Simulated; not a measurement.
A crystal relaxed with r2SCAN has space group Pnma (No. 62) and a = 5.483 Å, b = 4.380 Å, c = 7.399 Å.

```json
{"atom": "Mg", "site": "4c", "x": "0.4568", "y": "0.7500", "z": "0.6386"}
{"atom": "Xx", "site": "4c", "x": "0.7786", "y": "0.7500", "z": "0.1524"}
{"atom": "Xx", "site": "4c", "x": "0.9478", "y": "0.7500", "z": "0.3522"}
{"atom": "Xx", "site": "8d", "x": "0.3671", "y": "0.9419", "z": "0.9372"}
```

With r2SCAN the valence top lies at Γ and the conduction bottom at k = (0.286, 0, 0.440), 0.44 eV higher; the smallest vertical gap, at Γ–Z (0.30 of the way from Γ), is 0.87 eV. With HSE06 the valence top lies at Γ and the conduction bottom at k = (0.286, 0, 0.440), 0.67 eV higher; the smallest vertical gap, at Γ–Z (0.30 of the way from Γ), is 1.10 eV. The PBE0 gap is indirect, 1.26 eV (Γ to k = (0.286, 0, 0.440)), below the direct gap of 1.69 eV at Γ–Z (0.30 of the way from Γ). Meshes: r2SCAN 6×6×4, HSE06 4×4×2, PBE0 4×4×2. r2SCAN's ε∞ is 10.2, 12.6 and 8.9 along x, y and z.

Problem. Which element is Xx?
A. In
B. Al
C. B
D. Tl

Solution. C. Xx is B: MgB₄ (Pnma) from a database structure. Mg has 15 B at 2.36–3.12 Å; B has 4 B at 1.70–1.81 Å and 5 Mg at 2.36–2.98 Å; B has 6 B at 1.75–1.82 Å and 4 Mg at 2.75–3.12 Å; B has 5 B at 1.68–1.82 Å and 3 Mg at 2.41–2.68 Å.

The values are computed, spin-unpolarised, and not measurements.

Where an edge lies off the special points, it is a point of the mesh or the k point where a search put PBE's edge or least direct gap, reused for the other functionals, whose own edges may lie a little apart.

Coordinates of k points refer to the reciprocal vectors of the primitive cell of the runs.

The meshes of the hybrids are coarse, so their gaps aren't converged to the digits shown.

For a response run the program warns that the ground state's bands aren't all converged, so ε∞ carries an extra error.

Time and hardware: 7 timed runs behind this (inputs of 20 atoms) took 15 s to 2.4 min of wall time each (median 25 s), on one NVIDIA H100 GPU, with 2 threads of AMD EPYC 7R13 (Zen 3). For example: r2SCAN single point, 15 s; PBE band structure, 16 s; PBE relaxation, 20 s; r2SCAN relaxation, 25 s; HSE06 single point, 85 s; PBE0 single point, 97 s. The times give a sense of scale, and aren't a controlled comparison. The hosts were shared with other jobs. The program was a development build.
